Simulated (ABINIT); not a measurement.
ZrS:

```xyz
2
Lattice="0.0000 2.6250 2.6250 2.6250 0.0000 2.6250 2.6250 2.6250 0.0000" Properties=species:S:1:pos:R:3 pbc="T T T"
Zr    0.0000    0.0000    0.0000
S     2.6250    2.6250    2.6250
```

Base run:

```yaml
Program: ABINIT 10.8.3 (patched build)
Functional: AM05
Potentials_or_basis: JTH PAW PBE v2.0
Cutoff: 544 eV
k_mesh: 9 × 9 × 9
Occupations: fermi-dirac, width 0.05 eV
Spin: no spin polarisation
```

Its results: band gap on the k mesh none (metal or under the smearing width); pressure -7.1 GPa.

After a change of settings the same cell gave: band gap on the k mesh none (metal or under the smearing width); pressure -1.7 GPa. Which change was it?
A. functional from AM05 to revPBE
B. functional from AM05 to PW91
C. functional from AM05 to WC
D. functional from AM05 to PBEsol; potentials or basis from JTH PAW PBE v2.0 to PseudoDojo NC SR PBEsol v0.4 stringent; cutoff from 544 eV to 898 eV

B.

PW91 binds less tightly than AM05, so the same cell stands under more pressure.

Caveats: the PAW data sets were made with another functional, which shifts forces and pressure a little.

Runs at the PBE level aren't shown here.

Cost: 7 timed runs behind this (inputs of 2 atoms) took 11 s to 3.2 min of wall time each (median 43 s), on one thread of Arm Neoverse V2. Among them: PBEsol single point, 11 s; revPBE band structure, 37 s; AM05 band structure, 43 s; PBEsol band structure, 2 min. This isn't a like-for-like benchmark. The hosts were shared, so the times are rough.
